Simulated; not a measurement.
Runs of the program on ZnCdSe2. Symmetry: P-4m2, No. 115, tetragonal system. The conventional cell has a = 4.150 Å, b = 4.150 Å, c = 5.962 Å, α = 90.00°, β = 90.00°, γ = 90.00°. Cd (site symmetry -4m2) is surrounded by 4 Se at 2.64 Å. Se (site symmetry 2mm) is surrounded by 2 Zn at 2.47 Å and 2 Cd at 2.64 Å. Zn (site symmetry -4m2) has 4 Se at 2.47 Å as nearest neighbours. The cell comes from a database or a generator and needn't be the stable form of this composition.

```csv
share of exact exchange,gap on the mesh (eV),pressure (GPa),largest force (eV/Å)
0.5,2.97,-0.3,0.16
0.3,2.04,0.4,0.11
0.4,(a),0.1,0.13
0.25,1.82,(b),0.10
```

Alike in all rows: task single point; level HSE06 form with a typed share of exact exchange; potentials or basis built-in PAW; no spin polarisation; cell as given; k mesh 4 × 4 × 3; cutoff (eV) 420; smearing fermi-dirac 0.05 eV.

Task: Fill in the values left out.

Result: (a) 2.50; (b) 0.6.

Caveats: odd divisions of the mesh miss points on the zone boundary, where band edges often lie, so the gap on the mesh can be too wide; the PAW data sets come from PBE, with cores solved anew for the run's functional, which leaves a small shift of forces and pressure; the thresholds are loose for stress.

A k mesh can miss the band edges, and the runs leave out spin-orbit coupling on Cd, Se.

Time and hardware: 4 timed runs behind this (inputs of 4 atoms) took 62 to 86 s of wall time each, on 2 threads of Intel Xeon at 2.7 GHz. Launch command: `dft run input.yaml --threads 2 --pin off --max-ram 5632MiB --backend cpu --events-out ev --progress --plain --runs-dir out`. The hosts were shared with other jobs. The program was a development build.
